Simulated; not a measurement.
InAs: course of a relaxation

Theory: DFT PBE, scalar-relativistic, plane waves, PAW. Settings: 420 eV cutoff, 12×12×6 k-mesh, Gaussian smearing of 0.10 eV, no spin polarisation.

What was changed in GaAs: Ga → In on all its sites, cell and atoms relaxed.

Command:

```bash
dft run input.yaml --threads 1 --pin off --max-ram 2560MiB --backend cpu --events-out ev --progress --plain --runs-dir out
```

Input:

```yaml
crystal:
  lattice:
    - [4.2703486984, 0.0, 0.0]
    - [-2.1351743492, 3.6982304558, 0.0]
    - [0.0, 0.0, 7.0374225183]
  atoms:
    - { symbol: In, position: [0.3333333333, 0.6666666667, 0.9999088533] }
    - { symbol: In, position: [0.6666666667, 0.3333333333, 0.4999088533] }
    - { symbol: As, position: [0.3333333333, 0.6666666667, 0.3740911467] }
    - { symbol: As, position: [0.6666666667, 0.3333333333, 0.8740911467] }
basis:
  ecutwfc: 420
kpoints:
  mp_grid: { grid: [12, 12, 6] }
hamiltonian:
  xc: pbe
scf:
  occupations: { method: gaussian, width: 0.1 }
output:
  forces: true
  stress: true
  eigenvalues: true
relax:
  adjacent_minimum: "off"
  f_tol: 0.01
  max_steps: 60
  cell: { stress_tol: 0.1 }
```

F is the free energy. Steps run on the plane waves of an earlier cell, but the last one, and at times one on the way, on a freshly chosen basis, so a repeated geometry can differ a little in energy.

Steps:

| step | F − F(1) (eV) | largest force component (eV/Å) | V (Å³/atom) | P (GPa) |
| --- | --- | --- | --- | --- |
| 1 | 0.0000 | 0.024 | 27.785 | 3.54 |
| 2 | -0.0628 | 0.003 | 30.323 | -1.11 |
| 3 | -0.0735 | 0.001 | 29.676 | -0.13 |
| 4 | -0.0737 | 0.001 | 29.589 | 0.01 |
| 5 | -0.0752 | 0.001 | 29.589 | 0.00 |

Relaxed structure:

```
CELL_PARAMETERS angstrom
4.36495 0.00000 0.00000
-2.18247 3.78016 0.00000
0.00000 0.00000 7.17304
ATOMIC_POSITIONS crystal
In 0.33333 0.66667 0.99975
In 0.66667 0.33333 0.49975
As 0.33333 0.66667 0.37425
As 0.66667 0.33333 0.87425
```

Symmetry: P6_3mc, No. 186, hexagonal system. The conventional cell has a = 4.365 Å, b = 4.365 Å, c = 7.173 Å, α = 90.00°, β = 90.00°, γ = 120.00°. In (site symmetry 3m) is surrounded by 4 As at 2.68 to 2.69 Å. Around As (site symmetry 3m) lie 4 In at 2.68 to 2.69 Å.

The run converged. The run took 120 s on 1 thread of Arm Neoverse V2, on a shared host, peak memory 0.51 GiB.